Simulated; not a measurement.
# NbPd2 (Immm): a series of runs

One crystal, NbPd2, is run at these levels: LDA, PBE, PBEsol, RPBE; tasks: relaxation of cell and atoms.

All numbers are computed with an electronic-structure code; they aren't measurements. Logs are shortened: lines on timing, memory, paths and dates and some standing lists are left out, and cuts for length are marked.

**1. Starting point**

Symmetry: Immm, No. 71, orthorhombic system. The conventional cell has a = 2.835 Å, b = 3.945 Å, c = 8.441 Å, α = 90.00°, β = 90.00°, γ = 90.00°. Around Pd (site symmetry mm2) lie 5 Nb at 2.81 Å and 7 Pd at 2.81 to 2.84 Å. Nb (site symmetry mmm) has 10 Pd at 2.81 Å and 2 Nb at 2.84 Å as nearest neighbours.

The cell comes from a database or a generator and needn't be the stable form of this composition.

**2. Relaxation of cell and atoms, LDA**

Contents of input.yaml:

```yaml
crystal:
  lattice:
    - [-1.417614195, 1.972290155, 4.22046575]
    - [1.417614195, -1.972290155, 4.22046575]
    - [1.417614195, 1.972290155, -4.22046575]
  atoms:
    - { symbol: Pd, position: [0.33342373, 0.33342373, 0.0] }
    - { symbol: Pd, position: [0.66657627, 0.66657627, 0.0] }
    - { symbol: Nb, position: [0.0, 0.0, 0.0] }
hamiltonian:
  xc: lda
  pseudopotentials: { kind: paw }
kpoints:
  mp_grid: { grid: [11, 11, 11] }
scf:
  occupations: { method: fermi_dirac, width: 0.05 }
output:
  forces: true
  stress: true
  eigenvalues: true
relax:
  f_tol: 0.01
  max_steps: 40
  cell: { stress_tol: 0.05 }
```

Potentials or basis: built-in PAW.

Launch:

```sh
$ dft run input.yaml --threads 2 --pin off --max-ram 5632MiB --backend cpu --events-out ev --progress --plain --runs-dir out
```

Log:

```text
Warning: RAYON_NUM_THREADS=2 ignored (pool sized by the plan → 2); use --threads N
basis.fft_grid_basis auto: the FFT boxes are laid along the combinations [[1, 0, 1], [0, 1, 1], [0, 0, 1]] of the cell's own vectors, 3.945, 2.835 and 4.869 Å long. The dense box has 27×20×36 points. Along the cell's own vectors, as sized, it would have 36×36×36, 2.40 times as many. Of the 8 symmetry operations that the crystal satisfies within crystal.symmetry.tolerance (time reversal apart; of a slab, those that keep its plane) the dense box along the cell's own vectors carries 8, and the one as laid loses 6 of those. basis.fft_grid_basis: typed keeps the cell's own vectors: state it where this run's energies or levels are differenced outside the engine with another run's, or held beside a run that keeps those vectors.
Engine: dft, aarch64-unknown-linux-gnu
Pseudopotentials: kind: paw
Pseudopotential: Pd, paw, valence charge 18, recommended cutoff 420 eV (normal), Pd.paw
Pseudopotential: Nb, paw, valence charge 13, recommended cutoff 420 eV (normal), Nb.paw
Functional definition: SPW92
  exchange = slater_x
  correlation = pw_c
Crystal: 3 atoms, lattice volume = 47.201 Å³
Basis set: ecut = 420 eV, 941 PW (Γ), FFT grids on a1+a3, a2+a3, a3
Bands: 30, of which v1, the nominal top of the filled ones, is band 25 counted from 1 (24 counted from 0)
Symmetry: 8 space group operations
Space group: Immm (ITA 71), of the structure as read, at distance tolerance 3.6e-5 Å
k-points: 216 of 1331
Non-local potential: Pd, projectors of the file, l = 0: 2, l = 1: 2, l = 2: 2, l = 3: 1
Non-local potential: Nb, projectors of the file, l = 0: 3, l = 1: 2, l = 2: 2, l = 3: 1
PAW form: soft (Blöchl's): semilocal exchange-correlation on the pseudo side does not see the compensation charge
PAW frozen core: Pd, regenerated for the run's functional, and the local potential with it (the file was generated under x = pbe(κ = 0.804, μ = 0.2195149727645171), c = pbe(β = 0.06672455060314922))
PAW frozen core: Nb, regenerated for the run's functional, and the local potential with it (the file was generated under x = pbe(κ = 0.804, μ = 0.2195149727645171), c = pbe(β = 0.06672455060314922))
PAW one-centre angular grid: Pd, 590 points (default); XC on 64 Gauss nodes
PAW one-centre angular grid: Nb, 590 points (default); XC on 64 Gauss nodes
Initial density: superposition of atomic densities (neutral atoms: chi_scale 0, normalization atom), corrected by the library's trained network
Initial wavefunctions: pseudopotential atomic-orbital guess
Functional: x = slater, c = lda
SCF iter   1: F=—  HF=-18133.135749 eV  |F-HF|=—  |Δ(HF+E_count)|=         —  Δρ=1.35e-2  dr2=1.05e-1  ethr=1.77e-3  ⟨swp⟩=5.8  Hψ=25775  notcnv=0
preconditioner: auto → Kerker (q_TF=auto, 2.745 Å⁻¹)  [metal: Δε(μ)=0.002 eV  Ē_g=5.905 eV  σ=0.050 eV  W_gap=0.01  n_scr=18 (ndim 8)  ℏωp=27.0 eV  f_vac=0.000  D(μ)=2.15/eV (n_scr^D=18)]
SCF iter   2: F=—  HF=-18133.123658 eV  |F-HF|=—  |Δ(HF+E_count)|=   1.21e-2  Δρ=5.47e-3  dr2=1.70e-2  ethr=2.14e-4  ⟨swp⟩=2.0  Hψ=8958  notcnv=0  defer=29
SCF iter   3: F=—  HF=-18133.121259 eV  |F-HF|=—  |Δ(HF+E_count)|=   2.40e-3  Δρ=1.11e-3  dr2=7.41e-4  ethr=3.47e-5  ⟨swp⟩=1.0  Hψ=6424  notcnv=0  defer=29
SCF iter   4: F=—  HF=-18133.121151 eV  |F-HF|=—  |Δ(HF+E_count)|=   1.08e-4  Δρ=2.11e-4  dr2=2.40e-5  ethr=1.51e-6  ⟨swp⟩=1.6  Hψ=6823  notcnv=0  defer=29
SCF iter   5: F=—  HF=-18133.121146 eV  |F-HF|=—  |Δ(HF+E_count)|=   4.94e-6  Δρ=4.24e-5  dr2=1.13e-6  ethr=4.90e-8  ⟨swp⟩=2.0  Hψ=8879  notcnv=0  defer=29
SCF iter   6: F=-18133.121146 eV  HF=-18133.121146 eV  |F-HF|=2.29e-8  |Δ(HF+E_count)|=   2.69e-7  Δρ=7.14e-6  dr2=3.64e-8  ethr=2.04e-10  ⟨swp⟩=5.6  Hψ=24326  notcnv=0
SCF 1 converged in 6 iterations: F = -18133.121146 eV  dr2 = 3.64e-8
relax step   1: F+E_penalty+E_count = -18133.12114574 eV  Δ(F+E_penalty+E_count) = +0.000e0 eV  max|allowed force component| = 7.356e-2 eV/Å  Δτ_max = 0.0000 Å  P = -11.251 GPa  Ω = 47.201 Å³  (6 SCF iters, dr2 threshold 1.00e-7 eV, accepted)
Crystal: 3 atoms, lattice volume = 40.940 Å³
Basis set: ecut = 420 eV, 811 PW (Γ), FFT grids on a1+a3, a2+a3, a3
Initial density: handed on by an earlier stage of this run
Initial wavefunctions: those handed on with the density
SCF iter   1: F=—  HF=-18133.199209 eV  |F-HF|=—  |Δ(HF+E_count)|=         —  Δρ=4.83e-2  dr2=2.03e0  ethr=3.10e-3  ⟨swp⟩=4.5  Hψ=22785  notcnv=0
preconditioner: auto → Kerker (q_TF=auto, 2.811 Å⁻¹)  [metal: Δε(μ)=0.002 eV  Ē_g=12.165 eV  σ=0.050 eV  W_gap=0.01  n_scr=10 (ndim 8)  ℏωp=32.3 eV  f_vac=0.000  D(μ)=1.53/eV (n_scr^D=10)]
[... 62 lines left out ...]
Initial wavefunctions: pseudopotential atomic-orbital guess (no wavefunctions were taken with the density)
iter 1 solved again at ethr=1.24e-8 eV; its pass at ethr=3.10e-3 eV (dr2=6.08e-6 eV) is discarded
SCF iter   1: F=—  HF=-18133.212804 eV  |F-HF|=—  |Δ(HF+E_count)|=         —  Δρ=4.58e-5  dr2=1.24e-7  ethr=1.24e-8  ⟨swp⟩=4.1  Hψ=43970  notcnv=0
preconditioner: auto → Kerker (q_TF=auto, 2.770 Å⁻¹)  [metal: Δε(μ)=0.005 eV  Ē_g=6.360 eV  σ=0.050 eV  W_gap=0.02  n_scr=10 (ndim 8)  ℏωp=27.8 eV  f_vac=0.000  D(μ)=2.01/eV (n_scr^D=18)]
SCF iter   2: F=—  HF=-18133.212803 eV  |F-HF|=—  |Δ(HF+E_count)|=   1.63e-7  Δρ=2.37e-5  dr2=3.87e-8  ethr=2.53e-10  ⟨swp⟩=2.1  Hψ=10991  notcnv=0
SCF iter   3: F=—  HF=-18133.212803 eV  |F-HF|=—  |Δ(HF+E_count)|=   1.43e-8  Δρ=3.53e-6  dr2=1.44e-9  ethr=7.90e-11  ⟨swp⟩=2.0  Hψ=11581  notcnv=0
iter 4 did not close the SCF: its close was put off for the readings that it lacked (scf_convergence_deferred on its scf_iter line)
SCF iter   4: F=-18133.212803 eV  HF=-18133.212803 eV  |F-HF|=3.64e-12  |Δ(HF+E_count)|=  3.60e-10  Δρ=2.40e-7  dr2=1.65e-11  ethr=2.95e-12  ⟨swp⟩=1.0  Hψ=6482  notcnv=0
iter 5 did not close the SCF: its close was put off for the readings that it lacked (scf_convergence_deferred on its scf_iter line)
SCF iter   5: F=-18133.212803 eV  HF=-18133.212803 eV  |F-HF|=0.00e0  |Δ(HF+E_count)|=  3.64e-12  Δρ=4.12e-8  dr2=1.14e-12  ethr=1.00e-12  ⟨swp⟩=1.0  Hψ=6480  notcnv=0
iter 6 did not close the SCF: its close was put off for the readings that it lacked (scf_convergence_deferred on its scf_iter line)
SCF iter   6: F=-18133.212803 eV  HF=-18133.212803 eV  |F-HF|=3.64e-12  |Δ(HF+E_count)|=    0.00e0  Δρ=1.03e-8  dr2=5.13e-14  ethr=1.00e-12  ⟨swp⟩=1.0  Hψ=6480  notcnv=0
iter 7 did not close the SCF: its close was put off for the readings that it lacked (scf_convergence_deferred on its scf_iter line)
SCF iter   7: F=-18133.212803 eV  HF=-18133.212803 eV  |F-HF|=0.00e0  |Δ(HF+E_count)|=    0.00e0  Δρ=1.87e-9  dr2=1.54e-15  ethr=1.00e-12  ⟨swp⟩=1.0  Hψ=6480  notcnv=0
SCF iter   8: F=-18133.212803 eV  HF=-18133.212803 eV  |F-HF|=0.00e0  |Δ(HF+E_count)|=    0.00e0  Δρ=7.28e-10  dr2=3.16e-16  ethr=1.00e-12  ⟨swp⟩=2.0  Hψ=16444  notcnv=0
SCF 7 converged in 8 iterations: F = -18133.212803 eV  dr2 = 3.16e-16
relax step   7: F+E_penalty+E_count = -18133.21280340 eV  Δ(F+E_penalty+E_count) = +4.735e-4 eV  max|allowed force component| = 7.527e-4 eV/Å  Δτ_max = 0.0000 Å  P = +0.005 GPa  Ω = 44.724 Å³  stress off target by 9.05e-3 GPa  SCF on the basis re-selected at this cell (its energy is not comparable with the rows above)  (8 SCF iters)
basis re-selected at this cell: Δ(F+E_penalty+E_count) = +4.735e-4 eV, ΔP = +0.002 GPa vs the last step (what re-selecting the basis moved, of the pressure what is left beyond the Pulay correction that the steps carried, after the strain that the cell walked since its last selection, with what the two solves' SCF thresholds leave and, on support functions, any second-order correction that the steps lacked; it is no measure of the basis error at this ecutwfc). The dense FFT grid was sized anew with the basis: this SCF ran on 27×20×32 points, the steps before it on 27×20×36, so part of this shift can come from that change (see relax.cell in the input reference). This SCF's stress stands 9.05e-3 GPa from its target on what of the cell is left free (relax.cell.stress_tol is 5.00e-2 GPa) and its largest allowed force component is 7.53e-4 eV/Å (relax.f_tol is 1.00e-2 eV/Å): within both
SCF converged after 8 iterations
Free energy (F): -18133.212803 eV
Harris-Foulkes:  -18133.212803 eV  (|F-HF|=0.00e0)
Internal energy: -18133.196726 eV  (E = F + TS)
E sigma→0 (E₀):  -18133.204765 eV
Entropy (-TS):   -0.016077 eV (-5.359 meV/atom)
Fermi energy:    20.771376 eV
--- Per-component energies (eV) ---
  E_band       = -305.613132
  E_kinetic    = 1426.691504
  E_local      = -4265.826749  (includes V_loc(G=0)·N_el)
  E_nonlocal   = 566.206180
  E_hartree    = 1690.354416
  E_xc         = -513.112737
  E_vxc        = -639.614439  (∫ρ·V_xc dr)
  E_paw        = -10209.619583  (= ΣΔE_a)
  E_vpaw       = -773.778885  (= ΣTr[D̂ρ^β])
  E_aug_tail   = 0.000426  (compensation charges beyond the density's cutoff)
  E_ewald      = -6829.677346
  E_core_change = 1.787162  (= ΣΔE_core)
  E_smearing   = -0.016077  (= −TS)
  E_closure    = 0.000000  (closes the sum)
  Σ components = -18133.212803   (vs F -18133.212803, Δ=0.00e0)
--- Forces (eV/Å), atoms counted from 1 ---
  atom   1  Pd     0.00000000     0.00000000    -0.00075268
  atom   2  Pd     0.00000000     0.00000000     0.00075268
  atom   3  Nb     0.00000000     0.00000000     0.00000000
  max |Σ_I F_I| component: 2.17e-19 eV/Å
--- Stress (GPa, compression-positive) ---
        0.003453       0.000000       0.000000
        0.000000       0.009050       0.000000
        0.000000       0.000000       0.003179
  P = ⅓ Tr σ = 0.0052 GPa (0.052 kbar)
--- Band table (eV; the first three rows and the last of 216) ---
  k-point 0: bands = ["-63.9328", "-63.8880", "-34.1959", "-29.8328", "-29.8142", "-29.6555", "-29.6318", "-29.5629", "-29.4948", "-10.3837", "-10.3107", "-9.6641", "13.0976", "15.6150", "16.2699", "16.6084", "16.7511", "17.1322", "17.4547", "17.4873", "18.5592", "18.6634", "18.7342", "19.4194", "19.8151", "20.5164", "23.1837", "24.1021", "26.1515", "29.0080"]
  k-point 1: bands = ["-63.9301", "-63.8881", "-34.1848", "-29.8268", "-29.8145", "-29.6574", "-29.6353", "-29.5709", "-29.5127", "-10.3718", "-10.3041", "-9.7634", "13.4164", "15.7645", "16.4101", "16.5653", "16.5946", "17.1434", "17.2635", "17.5219", "18.4459", "18.4551", "18.8847", "19.0990", "20.5795", "20.6190", "22.8313", "23.8967", "26.7412", "29.0040"]
  k-point 2: bands = ["-63.9228", "-63.8884", "-34.1548", "-29.8135", "-29.8105", "-29.6668", "-29.6516", "-29.5853", "-29.5586", "-10.3405", "-10.2850", "-10.0229", "14.2319", "16.1090", "16.1842", "16.3612", "16.6344", "17.1892", "17.2269", "17.4730", "18.0207", "18.4537", "18.9070", "19.7499", "20.9944", "21.0301", "22.2532", "23.2793", "27.7617", "28.7346"]
  k-point 215: bands = ["-63.9215", "-63.8967", "-34.1907", "-29.8402", "-29.7331", "-29.7033", "-29.6449", "-29.5851", "-29.5013", "-10.3886", "-10.2957", "-9.7615", "14.7963", "15.2241", "15.3245", "15.8213", "16.3388", "16.9505", "17.4746", "18.0822", "18.2553", "18.8892", "19.0503", "19.7642", "20.0124", "22.6995", "22.9495", "23.3131", "23.5962", "25.7575"]
--- Relaxed structure (6 steps of the walk, 5 accepted, 1 SCFs on fresh bases) ---
  F+E_penalty+E_count = -18133.21280340 eV   max|allowed force component| = 7.527e-4 eV/Å   (the final SCF, on the basis selected at the relaxed cell)
  cell:  # Å, volume = 44.7238 Å³
    - [-1.3888401003560065, 1.945783283428589, 4.137441416390827]
    - [1.3888401003560065, -1.945783283428589, 4.137441416390827]
    - [1.3888401003560065, 1.945783283428589, -4.137441416390827]
  atoms:
    - { symbol: Pd, position: [0.3334830735123351, 0.3334830735123351, 0.0] }
    - { symbol: Pd, position: [0.6665169264876649, 0.6665169264876649, 0.0] }
    - { symbol: Nb, position: [-1.7126106243692882e-20, -1.7126106243692882e-20, 0.0] }
```

Run time: 43 s. Hardware: 2 threads of Arm Neoverse V2, shared host; peak memory 0.51 GiB.

Results:

* Free energy: -18133.2128 eV
* Relaxed volume: 14.91 Å³/atom
* Relaxed cell: a = 4.778 Å, b = 4.778 Å, c = 4.778 Å, α = 146.21°, β = 131.94°, γ = 60.04°
* Space group after relaxing (to 0.05 Å): Immm (No. 71)
* Energy gained by relaxing: 30.6 meV/atom
* Ionic steps: 6
* Pressure after relaxing: 0.0 GPa
* Band gap on the k mesh: none (metal or under the smearing width)

Step by step:
```
step  energy change (eV)  largest force (eV/Å)  volume (Å³)
   1              0.0000                0.0736        47.20
   2             -0.0894                0.0000        45.12
   3             -0.0921                0.0001        44.74
   4             -0.0921                0.0037        44.73
   5             -0.0921                0.0008        44.72
   6             -0.0917                0.0008        44.72
```

Final structure:
```yaml
crystal:
  lattice:
    - [-1.38884, 1.94578, 4.13744]
    - [1.38884, -1.94578, 4.13744]
    - [1.38884, 1.94578, -4.13744]
  atoms:
    - { symbol: Pd, position: [0.33348, 0.33348, 0.00000] }
    - { symbol: Pd, position: [0.66652, 0.66652, 0.00000] }
    - { symbol: Nb, position: [0.00000, 0.00000, 0.00000] }
```

Levels at points of the mesh, in eV from the Fermi level:
| k point | band 23 | band 24 | band 25 | band 26 | band 27 | band 28 |
| --- | --- | --- | --- | --- | --- | --- |
| (0.00, 0.00, 0.00) | -2.04 | -1.35 | -0.96 | -0.26 | 2.41 | 3.33 |

Caveat: the plane-wave basis is chosen anew once the cell has moved, so the energies of steps on either side of that aren't comparable; the PAW data sets come from PBE, with cores solved anew for the run's functional, which leaves a small shift of forces and pressure.

**3. Relaxation of cell and atoms, PBE**

Edit input.yaml of step 2 so:

```diff
@@ -10,3 +10,3 @@
 hamiltonian:
-  xc: lda
+  xc: pbe
   pseudopotentials: { kind: paw }
```

Potentials or basis: built-in PAW.

Launch:

```sh
$ dft run input.yaml --threads 2 --pin off --max-ram 5632MiB --backend cpu --events-out ev --progress --plain --runs-dir out
```

Wall time 37 s (2 threads of Arm Neoverse V2, shared host); peak memory 0.51 GiB.

Results (log left out):

```
Free energy                            : -18499.2908 eV
Relaxed volume                         : 15.89 Å³/atom
Relaxed cell                           : a = 4.883 Å, b = 4.883 Å, c = 4.883 Å, α = 146.07°, β = 132.23°, γ = 59.88°
Space group after relaxing (to 0.05 Å) : Immm (No. 71)
Energy gained by relaxing              : 1.1 meV/atom
Ionic steps                            : 5
Pressure after relaxing                : 0.0 GPa
Band gap on the k mesh                 : none (metal or under the smearing width)
```

Step by step:
```tsv
step	energy change (eV)	largest force (eV/Å)	volume (Å³)
1	0.0000	0.0650	47.20
2	-0.0031	0.0061	47.69
3	-0.0031	0.0044	47.68
4	-0.0031	0.0006	47.68
5	-0.0033	0.0006	47.68
```

Final structure:
```cif
data_structure
_symmetry_space_group_name_H-M 'P 1'
_symmetry_Int_Tables_number 1
_cell_length_a 4.8830
_cell_length_b 4.8830
_cell_length_c 4.8830
_cell_angle_alpha 146.070
_cell_angle_beta 132.233
_cell_angle_gamma 59.876
_cell_volume 47.68
loop_
_atom_site_label
_atom_site_type_symbol
_atom_site_fract_x
_atom_site_fract_y
_atom_site_fract_z
_atom_site_occupancy
Pd1 Pd 0.33404 0.33404 0.00000 1
Pd2 Pd 0.66596 0.66596 0.00000 1
Nb1 Nb 0.00000 0.00000 0.00000 1
```

Levels at points of the mesh, in eV from the Fermi level:
```csv
k point,band 21,band 22,band 23,band 24,band 25,band 26,band 27,band 28,band 29,band 30
"(0.00, 0.00, 0.00)",-2.08,-1.98,-1.86,-1.31,-0.80,-0.20,2.21,3.03,5.11,7.73
```

Caveat: the plane-wave basis is chosen anew once the cell has moved, so the energies of steps on either side of that aren't comparable.

[end of part 1 of 2]
